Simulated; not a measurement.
The system is FeO (Wuestite).

```
Fe O
1.0
     0.00000    2.15540    2.15540
     2.15540    0.00000    2.15540
     2.15540    2.15540    0.00000
Fe O
1 1
Cartesian
  0.0000 0.0000 0.0000
  2.1554 2.1554 2.1554
```

Base run:

- Program: an electronic-structure code
- Functional: PBEsol
- Potentials or basis: all-electron LAPW, scalar-relativistic
- Cutoff: 349 eV (chosen from the basis error)
- Basis error allowed: 0.001 eV/atom
- k mesh: 11 × 11 × 11
- Occupations: fermi-dirac, width 0.05 eV
- Spin: collinear spin, ferromagnetic start
- Starting moments: [3.0, 0.0] μB

Its results: band gap on the k mesh none (metal or under the smearing width); pressure -8.6 GPa.

Q: The run is repeated on the same cell with these changes: spin from collinear spin, ferromagnetic start to no spin polarisation. What comes out?

A: Band gap on the k mesh none (metal or under the smearing width); pressure -33.9 GPa.

Caveats: semilocal functionals often make such compounds metallic where correlation or magnetic order opens a gap, which also shifts bond lengths; a cell with one magnetic atom can't hold antiferromagnetic order, which such compounds often take (some runs); the pressure on the cell as given is tens of GPa (some runs).

Timing: of two timed runs behind this (PBEsol single point; inputs of 2 atoms), the shorter needed 4.8 s of wall time and the longer 14 s, on 2 threads of Arm Neoverse V1. Launch command: `dft run input.yaml --threads 2 --pin off --max-ram 6144MiB --backend cpu --events-out ev --progress --plain --runs-dir out`. The hosts were shared, so the times are rough. The program was a development build.
